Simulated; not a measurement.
YbC2:

```
Yb C
1.0
    -1.90792    1.90792    3.21379
     1.90792   -1.90792    3.21379
     1.90792    1.90792   -3.21379
Yb C
1 2
Direct
  0.00000 0.00000 0.00000
  0.40192 0.40192 0.00000
  0.59808 0.59808 0.00000
```

The cell comes from a database or a generator and needn't be the stable form of this composition.

- Program: an electronic-structure code
- Task: relaxation of cell and atoms
- Functional: PBE
- Dispersion: D3(BJ)
- Potentials or basis: built-in PAW
- Cutoff: 420 eV (not typed: the program's choice for these potentials)
- k mesh: 10 × 10 × 10
- Occupations: fermi-dirac, width 0.05 eV
- Spin: collinear spin, ferromagnetic start
- Starting moments: [1.0, 0.0, 0.0] μB

At the start: volume 15.60 Å³/atom.

Problem. Where does the relaxation end?

Solution. It ends after 8 steps and the volume is 13.67 Å³/atom (-12.4 %); space group I4/mmm (No. 139, to 0.05 Å); moment 0.12 μB per cell.

Step by step:
```tsv
step	energy change (eV)	largest force (eV/Å)	volume (Å³)
1	0.0000	1.5115	46.79
2	-0.1750	0.5583	41.48
3	-0.1824	0.1811	41.03
4	-0.1830	0.0224	41.15
5	-0.1830	0.0005	41.13
6	-0.1782	0.0052	41.13
7	-0.1784	0.0045	41.02
8	-0.1782	0.0047	41.02
```

Final structure:
```
Yb C
1.0
    -1.82588    1.82588    3.07571
     1.82588   -1.82588    3.07571
     1.82588    1.82588   -3.07571
Yb C
1 2
Direct
  0.00000 0.00000 0.00000
  0.39589 0.39589 0.00000
  0.60411 0.60411 0.00000
```

Caveat: the plane-wave basis is chosen anew once the cell has moved, so the energies of steps on either side of that aren't comparable; without U or exact exchange the f levels are misplaced, which can close gaps and shift moments and volumes; pairwise dispersion overbinds metals, which lowers pressure and volume; the starting moments weren't kept.

Run time: the PBE+D3(BJ) cell relaxation behind this (3 atoms in its input) needed 80 s on 2 threads of Arm Neoverse V1, with a peak memory of 0.45 GiB. Command: `dft run input.yaml --threads 2 --pin off --max-ram 5632MiB --backend cpu --events-out ev --progress --plain --runs-dir out`. The host was shared with other jobs. The program was a development build.
